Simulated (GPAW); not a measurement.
# KTaO3 (Pm-3m) in GPAW: further runs

One crystal, KTaO3, is run at these levels: r2SCAN+D3(BJ), PBE; tasks: equation of state, band structure.

All numbers are computed with GPAW 26.7.0; they aren't measurements. Logs are shortened: lines on timing, memory, paths and dates and some standing lists are left out, and cuts for length are marked. The log counts tension as positive stress, the text compression.

### 1 The structure

It takes space group Pm-3m (No. 221, cubic). The conventional cell has a = 3.988 Å, b = 3.988 Å, c = 3.988 Å, α = 90.00°, β = 90.00°, γ = 90.00°. Ta (site symmetry m-3m) has 6 O at 1.99 Å as nearest neighbours. K (site symmetry m-3m) is surrounded by 12 O at 2.82 Å. O (site symmetry 4/mmm) has 2 Ta at 1.99 Å as nearest neighbours.

### 2 Equation of state, r2SCAN+D3(BJ)

run.py

```python
from ase.calculators.mixing import SumCalculator
from ase.eos import EquationOfState
from ase.io import Trajectory, read
from ase.units import GPa
from dftd3.ase import DFTD3
from gpaw import GPAW, PW

atoms = read('KTaO3.cif')

traj = Trajectory('eos.traj', 'w')
volumes, energies = [], []
for x in [0.94, 0.96, 0.98, 1.0, 1.02, 1.04, 1.06]:
    a = atoms.copy()
    a.set_cell(atoms.cell * x**(1 / 3), scale_atoms=True)
    calc = GPAW(mode=PW(800),
                xc='MGGA_X_R2SCAN+MGGA_C_R2SCAN',
                kpts={'size': (6, 6, 6), 'gamma': True},
                occupations={'name': 'fermi-dirac', 'width': 0.05},
                nbands=36,
                convergence={'density': 1e-05, 'energy': 1e-05},
                maxiter=150,
                txt=f'eos-{x:.2f}.txt')
    a.calc = SumCalculator([calc, DFTD3(method='r2scan', damping='d3bj')])
    energies.append(a.get_potential_energy())
    volumes.append(a.get_volume())
    p = -a.get_stress()[:3].mean() / GPa
    calc.write(f'eos-{x:.2f}.gpw')
    traj.write(a)
    print(f'{x:.2f} {volumes[-1]:10.4f} A^3 {energies[-1]:14.6f} eV {p:9.3f} GPa', flush=True)

v0, e0, B = EquationOfState(volumes, energies, eos='birchmurnaghan').fit()
print(f'V0 = {v0:.4f} A^3, E0 = {e0:.6f} eV, B0 = {B / GPa:.2f} GPa')
```

KTaO3.cif

```cif
data_KTaO3
_cell_length_a 3.98830000
_cell_length_b 3.98830000
_cell_length_c 3.98830000
_cell_angle_alpha 90.00000000
_cell_angle_beta 90.00000000
_cell_angle_gamma 90.00000000
_space_group_name_H-M_alt 'P1'
_space_group_name_Hall 'P 1'
_space_group_IT_number 1
loop_
_space_group_symop_operation_xyz
'x,y,z'
loop_
_atom_site_label
_atom_site_type_symbol
_atom_site_symmetry_multiplicity
_atom_site_Wyckoff_symbol
_atom_site_fract_x
_atom_site_fract_y
_atom_site_fract_z
_atom_site_occupancy
Ta1 Ta 1 a 0.0000000000 0.0000000000 0.0000000000 1
K1 K 1 a 0.5000000000 0.5000000000 0.5000000000 1
O1 O 1 a 0.0000000000 0.0000000000 0.5000000000 1
O2 O 1 a 0.0000000000 0.5000000000 0.0000000000 1
O3 O 1 a 0.5000000000 0.0000000000 0.0000000000 1
```

Potentials or basis: GPAW PAW data sets (gpaw-data 1.2.1), pw.

Command:

```bash
OMP_NUM_THREADS=1 python run.py
```

The log of the run:

```text
__  _  _
 | _ |_)|_||  |
 |__||  | ||/\| - 26.7.0

Input parameters:
  mode=PW(ecut=800.0),
  convergence={'density': 1e-05, 'energy': 1e-05},
  kpts=MonkhorstPack(size=(6, 6, 6), gamma=True),
  maxiter=150,
  nbands=36,
  occupations=Occupations(name='fermi-dirac', width=0.05),
  xc=XC(name='MGGA_X_R2SCAN+MGGA_C_R2SCAN')

Diagonalizing LCAO Hamiltonian
Converting LCAO to pw mode
   .---------.
  /|         |
 * |         |
 | |   K     |
 O |         |
 | .---------.
 |/         /
 Ta---O----*

Atoms  # Å, Bohr magnetons
|   | symbol |        x |        y |        z |    initial magnetic moments |
|---|--------|----------|----------|----------|-----------------------------|
| 0 |     Ta | 0.000000 | 0.000000 | 0.000000 | ( 0.0000,  0.0000,  0.0000) |
| 1 |      K | 1.967199 | 1.967199 | 1.967199 | ( 0.0000,  0.0000,  0.0000) |
| 2 |      O | 0.000000 | 0.000000 | 1.967199 | ( 0.0000,  0.0000,  0.0000) |
| 3 |      O | 0.000000 | 1.967199 | 0.000000 | ( 0.0000,  0.0000,  0.0000) |
| 4 |      O | 1.967199 | 0.000000 | 0.000000 | ( 0.0000,  0.0000,  0.0000) |

Unit cell  # Å
| periodic |        x |        y |        z |  lengths |    angles |
|----------|----------|----------|----------|----------|-----------|
|      yes | 3.934397 | 0.000000 | 0.000000 | 3.934397 | 90.000000 |
|      yes | 0.000000 | 3.934397 | 0.000000 | 3.934397 | 90.000000 |
|      yes | 0.000000 | 0.000000 | 3.934397 | 3.934397 | 90.000000 |

Number of symmetries: 48
Symmetry operations  # r_c * U_cc + t_c -> r_c
|    | kind |            matrix            |
|----|------|------------------------------|
|  0 |  E   |  1, 0, 0,  0, 1, 0,  0, 0, 1 |
|  1 |  σ   |  1, 0, 0,  0, 1, 0,  0, 0,-1 |
|  2 |  σ   |  1, 0, 0,  0, 0, 1,  0, 1, 0 |
|  3 |  C4  |  1, 0, 0,  0, 0, 1,  0,-1, 0 |
|  4 |  C4  |  1, 0, 0,  0, 0,-1,  0, 1, 0 |
|  5 |  σ   |  1, 0, 0,  0, 0,-1,  0,-1, 0 |
|  6 |  σ   |  1, 0, 0,  0,-1, 0,  0, 0, 1 |
|  7 |  C2  |  1, 0, 0,  0,-1, 0,  0, 0,-1 |
|  8 |  σ   |  0, 1, 0,  1, 0, 0,  0, 0, 1 |
|  9 |  C2  |  0, 1, 0,  1, 0, 0,  0, 0,-1 |
| 10 |  C3  |  0, 1, 0,  0, 0, 1,  1, 0, 0 |
| 11 |  S6  |  0, 1, 0,  0, 0, 1, -1, 0, 0 |
| 12 |  S6  |  0, 1, 0,  0, 0,-1,  1, 0, 0 |
| 13 |  C3  |  0, 1, 0,  0, 0,-1, -1, 0, 0 |
| 14 |  C4  |  0, 1, 0, -1, 0, 0,  0, 0, 1 |
| 15 |  S4  |  0, 1, 0, -1, 0, 0,  0, 0,-1 |
| 16 |  C3  |  0, 0, 1,  1, 0, 0,  0, 1, 0 |
| 17 |  S6  |  0, 0, 1,  1, 0, 0,  0,-1, 0 |
| 18 |  σ   |  0, 0, 1,  0, 1, 0,  1, 0, 0 |
| 19 |  C4  |  0, 0, 1,  0, 1, 0, -1, 0, 0 |
| 20 |  C2  |  0, 0, 1,  0,-1, 0,  1, 0, 0 |
| 21 |  S4  |  0, 0, 1,  0,-1, 0, -1, 0, 0 |
| 22 |  S6  |  0, 0, 1, -1, 0, 0,  0, 1, 0 |
| 23 |  C3  |  0, 0, 1, -1, 0, 0,  0,-1, 0 |
| 24 |  S6  |  0, 0,-1,  1, 0, 0,  0, 1, 0 |
| 25 |  C3  |  0, 0,-1,  1, 0, 0,  0,-1, 0 |
| 26 |  C4  |  0, 0,-1,  0, 1, 0,  1, 0, 0 |
| 27 |  σ   |  0, 0,-1,  0, 1, 0, -1, 0, 0 |
| 28 |  S4  |  0, 0,-1,  0,-1, 0,  1, 0, 0 |
| 29 |  C2  |  0, 0,-1,  0,-1, 0, -1, 0, 0 |
| 30 |  C3  |  0, 0,-1, -1, 0, 0,  0, 1, 0 |
| 31 |  S6  |  0, 0,-1, -1, 0, 0,  0,-1, 0 |
| 32 |  C4  |  0,-1, 0,  1, 0, 0,  0, 0, 1 |
| 33 |  S4  |  0,-1, 0,  1, 0, 0,  0, 0,-1 |
| 34 |  S6  |  0,-1, 0,  0, 0, 1,  1, 0, 0 |
| 35 |  C3  |  0,-1, 0,  0, 0, 1, -1, 0, 0 |
| 36 |  C3  |  0,-1, 0,  0, 0,-1,  1, 0, 0 |
| 37 |  S6  |  0,-1, 0,  0, 0,-1, -1, 0, 0 |
| 38 |  σ   |  0,-1, 0, -1, 0, 0,  0, 0, 1 |
| 39 |  C2  |  0,-1, 0, -1, 0, 0,  0, 0,-1 |
| 40 |  σ   | -1, 0, 0,  0, 1, 0,  0, 0, 1 |
| 41 |  C2  | -1, 0, 0,  0, 1, 0,  0, 0,-1 |
| 42 |  C2  | -1, 0, 0,  0, 0, 1,  0, 1, 0 |
| 43 |  S4  | -1, 0, 0,  0, 0, 1,  0,-1, 0 |
| 44 |  S4  | -1, 0, 0,  0, 0,-1,  0, 1, 0 |
| 45 |  C2  | -1, 0, 0,  0, 0,-1,  0,-1, 0 |
| 46 |  C2  | -1, 0, 0,  0,-1, 0,  0, 0, 1 |
| 47 |  i   | -1, 0, 0,  0,-1, 0,  0, 0,-1 |

BZ-sampling:
  Number of BZ points: 216
  Number of IBZ points: 20

  Monkhorst-Pack size: [6, 6, 6]
  Monkhorst-Pack shift: [0.08333333333333333, 0.08333333333333333, 0.08333333333333333]

K-points  # in reciprocal-cell coordinates
|     |                                coordinates |     weight |
|-----|--------------------------------------------|------------|
|   0 | (  0.00000000,   0.00000000,   0.00000000) | 0.00462963 |
|   1 | (  0.16666667,   0.00000000,   0.00000000) | 0.02777778 |
|   2 | (  0.16666667,   0.16666667,   0.00000000) | 0.05555556 |
|   3 | (  0.16666667,   0.16666667,   0.16666667) | 0.03703704 |
|   4 | (  0.33333333,   0.00000000,   0.00000000) | 0.02777778 |
|   5 | (  0.33333333,   0.16666667,   0.00000000) | 0.11111111 |
|   6 | (  0.33333333,   0.16666667,   0.16666667) | 0.11111111 |
|   7 | (  0.33333333,   0.33333333,   0.00000000) | 0.05555556 |
|   8 | (  0.33333333,   0.33333333,   0.16666667) | 0.11111111 |
|   9 | (  0.33333333,   0.33333333,   0.33333333) | 0.03703704 |
| ... |                                            |            |
|  19 | (  0.50000000,   0.50000000,   0.50000000) | 0.00462963 |

Plane wave coefficients: 3178
Cutoff: 800.0 eV

Spin-components: 1 (collinear spins)
Bands:           36
Projectors:      26
Spin-degeneracy: 2
Datatype:        complex128

Parallelization:
  kpt:    1
  domain: 1
  band:   1

Density:
  Valence electrons: 40.0
  Components: 1
  Grid points: [27 27 27]
  Charge: 0.0  # |e|

Potential:
  Grid points: [27 27 27]

species:
  Ta:
    name:    Tantalum
    Z:       73.0
    valence: 13
    core:    60
    charge:  0.0  # [|e|]
    compensation charges:
      type: gauss
      rc: 0.42  # [Å]
      lmax: 2
    cutoffs:
      filter: 2.36  # [Å]
      core: 3.45  # [Å]
    projectors
    | kind |    occ | energy [eV] | rcut [Å] |
    |------|--------|-------------|----------|
    |   5s |  2.000 |     -72.790 |    1.365 |
    |   6s |  2.000 |      -5.429 |    1.365 |
    |   5p |  6.000 |     -39.427 |    1.349 |
    |   6p |  0.000 |      -1.396 |    1.349 |
    |   5d |  3.000 |      -3.603 |    1.307 |
    |    d |        |      23.609 |    1.307 |

    Using partial waves for Ta as LCAO basis

  K:
    name:    Potassium
    Z:       19.0
    valence: 9
    core:    10
    charge:  0.0  # [|e|]
    compensation charges:
      type: gauss
      rc: 0.35  # [Å]
      lmax: 2
    cutoffs:
      filter: 1.91  # [Å]
      core: 1.27  # [Å]
    projectors
    | kind |    occ | energy [eV] | rcut [Å] |
    |------|--------|-------------|----------|
    |   3s |  2.000 |     -35.338 |    1.122 |
    |   4s |  1.000 |      -2.319 |    1.122 |
    |   3p |  6.000 |     -18.813 |    1.106 |
    |    p |        |       8.398 |    1.106 |
    |    d |        |       0.000 |    0.937 |

    Using partial waves for K as LCAO basis

  O:
    name:    Oxygen
    Z:       8.0
    valence: 6
    core:    2
    charge:  0.0  # [|e|]
    compensation charges:
      type: gauss
      rc: 0.21  # [Å]
      lmax: 2
    cutoffs:
      filter: 1.17  # [Å]
      core: 0.83  # [Å]
    projectors
    | kind |    occ | energy [eV] | rcut [Å] |
    |------|--------|-------------|----------|
    |   2s |  2.000 |     -23.961 |    0.688 |
    |   2p |  4.000 |      -9.029 |    0.598 |
    |    s |        |       3.251 |    0.688 |
    |    p |        |      18.182 |    0.598 |
    |    d |        |       0.000 |    0.619 |

    Using partial waves for O as LCAO basis

Reference energy: -446677.251523  # eV

eigensolver:
  PPCG
  Converge bands: occupied
  niter=2

density mixing:
  MSR1-Mixer
  Pratt-step length: 0.05
  Maximum mixing coefficient: 0.75
  Old densities: 10
  SVD Regularization: 0.005
  Good broyden scale: 1.0
  Trust region scale: 1.0
  Backstep threshold: 4.0
  History deletion threshold: 6.0
  Fourier metric: weight=20.0, sigma=0.015

occupation numbers:
  Fermi-Dirac:
    width: 0.0500  # eV

poisson solver:
  ecut: 6400.0  # eV

xc functional:
  name: MGGA_X_R2SCAN+MGGA_C_R2SCAN with 2 nearest neighbor stencil

convergence criteria:
- Maximum integral of absolute [dens]ity change: 1e-05 electrons / valence electron
- Maximum [total energy] change in last 3 cyles: 1e-05 eV / valence electron
- Maximum integral of absolute [eigenst]ate change: 4e-08 eV^2 / valence electron
maximum number of iterations: 150

SCF iterations
|iter     | |      energy | eigst |  dens |
|---------|-|-------------|-------|-------|
|iter:   1| |  -81.456043 | +0.24 |       |
|iter:   2| |  -65.722536 | -1.38 | -0.87 |
|iter:   3| |  -62.355452 | -0.74 | -0.92 |
|iter:   4| |  -62.263710 | -1.70 | -1.44 |
|iter:   5| |  -62.289038 | -2.88 | -1.77 |
|iter:   6| |  -62.289638 | -4.23 | -2.55 |
|iter:   7| |  -62.289799 | -4.98 | -2.92 |
|iter:   8| |  -62.289812c| -6.33 | -3.68 |
|iter:   9| |  -62.289812c| -7.63c| -4.36 |
|iter:  10| |  -62.289812c| -8.56c| -5.21c|

Converged in 10 steps
Energy contributions relative to reference atoms: (reference = -446677.251523)

Energy contributions:
  Kinetic:          51.962414
  Coulomb:         -52.851107
  Zero:             -0.152743
  External:          0.000000
  Xc:              -61.248375
  Entropy:          -0.000000
  Spinorbit:         0.000000
  ----------------------------
  Free energy:     -62.289812
  Extrapolated:    -62.289812

dipole moment: (-36.288543, -36.288543, -36.288543)  # |e|*Ang

Fermi level: 6.997
Eigenvalues  # (at kpt = [0.000, 0.000, 0.000])
| band index |      eig [eV] | occ [0-2] |
|------------|---------------|-----------|
|          0 |       -63.585 |     2.000 |
|        ... |               |           |
|         12 |         2.975 |     2.000 |
|         13 |         2.975 |     2.000 |
|         14 |         4.294 |     2.000 |
|         15 |         4.294 |     2.000 |
|         16 |         4.294 |     2.000 |
|         17 |         4.813 |     2.000 |
[... 8 lines left out ...]
|         26 |        14.105 |     0.000 |
|         27 |        14.105 |     0.000 |
|        ... |               |           |
|         35 |        26.520 |     0.000 |

Gap: 2.720 eV
Transition (v -> c):
  (s=0, k=19, n=19, [0.50, 0.50, 0.50]) -> (s=0, k=0, n=20, [0.00, 0.00, 0.00])
Direct/indirect transitions are different
Direct gap: 3.367 eV
Transition at: (s=0, k=0, n=19, [0.00, 0.00, 0.00])

Stress tensor  # eV/Ang^3
|         x |         y |         z |
|-----------|-----------|-----------|
| -0.060282 | -0.000000 |  0.000000 |
| -0.000000 | -0.060282 |  0.000000 |
|  0.000000 |  0.000000 | -0.060282 |

# Writing to eos-0.96.gpw (mode='')
```

It took 8.6 min on 1 thread of Intel Xeon 6975P-C (Granite Rapids), shared host; peak memory 1.1 GiB.

What came out:

```
Equilibrium volume : 12.63 Å³/atom (rough: see the caveat)
Bulk modulus       : 211 GPa (rough)
```

Energy against volume, from the lowest point:
```tsv
volume (Å³/atom)	energy (meV/atom)
11.927	28.15
12.180	10.87
12.434	1.77
12.688	0.00
12.942	4.81
13.196	15.47
13.449	31.33
```

Caveat: the PAW data sets were made with another functional, which shifts forces and pressure a little.

### 3 Band structure, PBE

run.py

```python
from ase.dft.bandgap import bandgap
from ase.io import read, write
from ase.units import GPa
from gpaw import GPAW, PW, setup_paths

setup_paths.insert(0, '.')

atoms = read('KTaO3.cif')

calc = GPAW(mode=PW(800),
            xc='PBE',
            kpts={'size': (6, 6, 6), 'gamma': True},
            occupations={'name': 'fermi-dirac', 'width': 0.05},
            nbands=36,
            convergence={'density': 1e-05, 'energy': 1e-05},
            maxiter=150,
            txt='gpaw.txt')
atoms.calc = calc
energy = atoms.get_potential_energy()
forces = atoms.get_forces()
stress = atoms.get_stress()
calc.write('gs.gpw')
write('result.traj', atoms)
print(f'Energy: {energy:.6f} eV')
print('Forces (eV/A):')
print(forces.round(4))
print('Stress (GPa):', (stress / GPa).round(3))
print('Fermi level:', round(calc.get_fermi_level(), 4), 'eV')
print(f'Gap: {bandgap(calc)[0]:.4f} eV, direct: {bandgap(calc, direct=True)[0]:.4f} eV')

path = atoms.cell.bandpath('GXMGRX,MR', npoints=80, eps=1e-4)
bs_calc = calc.fixed_density(kpts=path, symmetry='off', nbands=53,
                             convergence={'bands': 'CBM+6.0', 'eigenstates': 1e-6}, txt='bands.txt')
bs = bs_calc.band_structure()
bs.write('bs.json')
print(f'Gap on the path: {bandgap(bs_calc)[0]:.4f} eV')
```

KTaO3.cif is that of step 2.

Potentials or basis: PAW data sets generated in the run's folder for this functional, pw.

Command:

```bash
gpaw-setup -f PBE K O Ta
OMP_NUM_THREADS=1 python run.py
```

Wall time 96 s (1 thread of Intel Xeon 6975P-C (Granite Rapids), shared host); peak memory 0.56 GiB.

Results (log left out):

```yaml
Free_energy: -39.9409 eV
Pressure: 6.1 GPa
Band_gap_on_the_k_mesh: 2.18 eV, indirect (least direct gap 2.81 eV)
Band_gap_along_the_path: 2.18 eV, indirect (least direct gap 2.81 eV)
```

Levels at the corners of the path, in eV from the valence-band top:
```tsv
point	band 16	band 17	band 18	band 19	band 20	band 21	band 22	band 23	band 24	band 25
Γ	-1.07	-1.07	-0.63	-0.63	-0.63	2.18	2.18	2.18	6.65	6.76
X	-2.31	-2.14	-1.52	-0.85	-0.85	2.34	5.01	5.01	6.80	8.50
M	-2.82	-1.64	-1.44	-1.44	-0.04	5.05	5.05	6.33	7.67	10.05
Γ	-1.07	-1.07	-0.63	-0.63	-0.63	2.18	2.18	2.18	6.65	6.76
R	-3.90	-3.90	0.00	0.00	0.00	6.46	6.46	6.46	8.90	8.90
X	-2.31	-2.14	-1.52	-0.85	-0.85	2.34	5.01	5.01	6.80	8.50
M	-2.82	-1.64	-1.44	-1.44	-0.04	5.05	5.05	6.33	7.67	10.05
R	-3.90	-3.90	0.00	0.00	0.00	6.46	6.46	6.46	8.90	8.90
```

Caveat: spin-orbit coupling is left out, which moves the levels of the heavy elements.
